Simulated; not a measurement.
## TaMoB2: how the energy converges with the cutoff

TaMoB2, P1, a = 3.107 Å, b = 4.503 Å, c = 4.557 Å, α, β, γ = 41.3°, 90.5°, 90.7°. The program: PBEsol, PAW, cutoff varied, Γ-centred 10×10×10 mesh on 4 atoms, Gaussian smearing 0.10 eV; no spin polarisation. Single points at one geometry with displaced atoms, the cutoff alone changed; ΔE is the energy at zero smearing over the run at 600 eV. The runs up to 350 eV lie under the cutoff recommended for these PAW datasets.

```tsv
cutoff (eV)	ΔE (meV/atom)
200	1487.99
250	259.25
300	?
350	8.99
420	1.06
```

Assume ΔE falls exponentially with the cutoff, fit y = ln ΔE against x, the cutoff in eV, to the other rows, and predict the missing value.

y = 7.305, 5.558, 2.196, 0.058. Means x = 305.0, y = 3.7792; Σ(Δx)² = 29300, ΣΔxΔy = -967.2; the slope is their ratio. y = 13.85 − 0.03301 x, a factor of ten per 70 eV. At 300 eV this gives ΔE = 51.78 meV/atom. The run gave 43.87, a ratio of 1.18. The decay is steady over these rows.

Time and hardware: 6 of the runs behind this (PBEsol single point; inputs of 4 atoms) took 2.3 to 8.7 s of wall time each (median 3.8 s), on 2 threads (processor not recorded). The program was a development build.
